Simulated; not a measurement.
**Density of states of BaO$_{2}$**

```cif
data_structure
_symmetry_space_group_name_H-M 'P 1'
_symmetry_Int_Tables_number 1
_cell_length_a 4.3259
_cell_length_b 4.3259
_cell_length_c 4.3259
_cell_angle_alpha 127.869
_cell_angle_beta 127.869
_cell_angle_gamma 76.838
_cell_volume 48.98
loop_
_atom_site_label
_atom_site_type_symbol
_atom_site_fract_x
_atom_site_fract_y
_atom_site_fract_z
_atom_site_occupancy
Ba1 Ba 0.00000 0.00000 0.00000 1
O1 O 0.39070 0.39070 0.00000 1
O2 O 0.60930 0.60930 0.00000 1
```

The runs use the primitive cell with vectors (-1.901, 1.901, 3.389), (1.901, -1.901, 3.389), (1.901, 1.901, -3.389) Å, to which the k mesh refers.

The cell is COD entry 2001842, as deposited and not checked against the literature; nothing was relaxed.

Spin–orbit coupling is left out, though it moves levels of the heavy atoms by tenths of an eV or more.

Theory: DFT, PBE, all-electron LAPW, scalar-relativistic.

Settings: a Γ-centred 10×10×10 k mesh, Fermi–Dirac smearing of 0.01 eV, basis error target 1 meV/atom, no spin polarisation.

Q: Which of the resolved shells contributes most in the top eV of the valence band?

A: O 2p, with 96 % of all states there; Ba 5p follows with 1 %.

Q: Tabulate the density of states.

A: States per eV and cell, averaged over 0.6 eV, from -5.9 to 3.5 eV, with energies (bin centres) from the valence-band top; empty bins are left out. The partial columns, the largest 4 alone, are projections on Löwdin-orthogonalised atomic shells (those that the program's projection atoms carry: the occupied ones and, for some elements, an empty d or f shell; other empty shells have no column), summed over atoms of an element. Weights on diffuse s and p shells depend on that basis and aren't pure angular character.
| E (eV) | total | O 2p | Ba 5p | O 2s | Ba 6s |
| --- | --- | --- | --- | --- | --- |
| -5.7 | 1.34 | 1.12 | 0.03 | 0.11 | 0.05 |
| -5.1 | 1.83 | 1.48 | 0.12 | 0.18 | 0.02 |
| -4.5 | 2.63 | 2.42 | 0.05 | 0.01 | 0.07 |
| -3.9 | 2.67 | 2.42 | 0.17 | 0.00 | 0.03 |
| -3.3 | 1.37 | 1.22 | 0.13 | 0.00 | 0.00 |
| -2.1 | 0.24 | 0.21 | 0.00 | 0.00 | 0.00 |
| -1.5 | 0.94 | 0.84 | 0.00 | 0.00 | 0.00 |
| -0.9 | 2.17 | 2.01 | 0.01 | 0.00 | 0.00 |
| -0.3 | 3.32 | 3.20 | 0.02 | 0.00 | 0.00 |
| 2.1 | 0.01 | 0.00 | 0.00 | 0.00 | 0.00 |
| 2.7 | 0.13 | 0.00 | 0.00 | 0.00 | 0.00 |
| 3.3 | 1.30 | 0.68 | 0.00 | 0.10 | 0.07 |

Time and hardware: the run behind this (3 atoms in its input) took 2.7 min of wall time on one thread (processor not recorded). The program was a development build.
